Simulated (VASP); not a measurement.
The system is TiOs.

```
CELL_PARAMETERS angstrom
3.08000 0.00000 0.00000
0.00000 3.08000 0.00000
0.00000 0.00000 3.08000
ATOMIC_POSITIONS crystal
Os 0.00000 0.00000 0.00000
Ti 0.50000 0.50000 0.50000
```

```yaml
Program: VASP 6.6.1
Task: relaxation of cell and atoms
Functional: PBEsol
Potentials_or_basis: VASP PAW PBE potentials, release 64 (Os, Ti_sv)
Cutoff: 600 eV
k_mesh: 7 × 7 × 7
Occupations: fermi-dirac, width 0.05 eV
Spin: spin-orbit coupling, no magnetisation
```

At the start: pressure -4.0 GPa; volume 14.61 Å³/atom.

**Question.** Where does the relaxation end?

**Answer.** Over 3 steps the energy falls by 2.9 meV/atom and the volume is 14.39 Å³/atom (-1.5 %); space group Pm-3m (No. 221, to 0.05 Å).

Step by step:
```csv
step,energy change (eV),largest force (eV/Å),pressure (GPa),volume (Å³)
1,0.0000,0.0000,-4.04,29.22
2,0.0301,0.0000,11.04,27.69
3,-0.0058,0.0000,-0.07,28.77
```

Final structure:
```
Os Ti
1.0
     3.06422    0.00000    0.00000
     0.00000    3.06422    0.00000
     0.00000    0.00000    3.06422
Os Ti
1 1
Cartesian
  0.0000 0.0000 0.0000
  1.5321 1.5321 1.5321
```

Caveat: the PAW data sets were made with another functional, which shifts forces and pressure a little.

The PBEsol cell relaxation with spin-orbit coupling behind this (2 atoms in its input) needed 98 s of wall time on one MPI rank of Intel Xeon Platinum 8488C (Sapphire Rapids). Command: `mpirun -np 1 vasp_ncl > vasp.out`. The host was shared, so the time is rough.
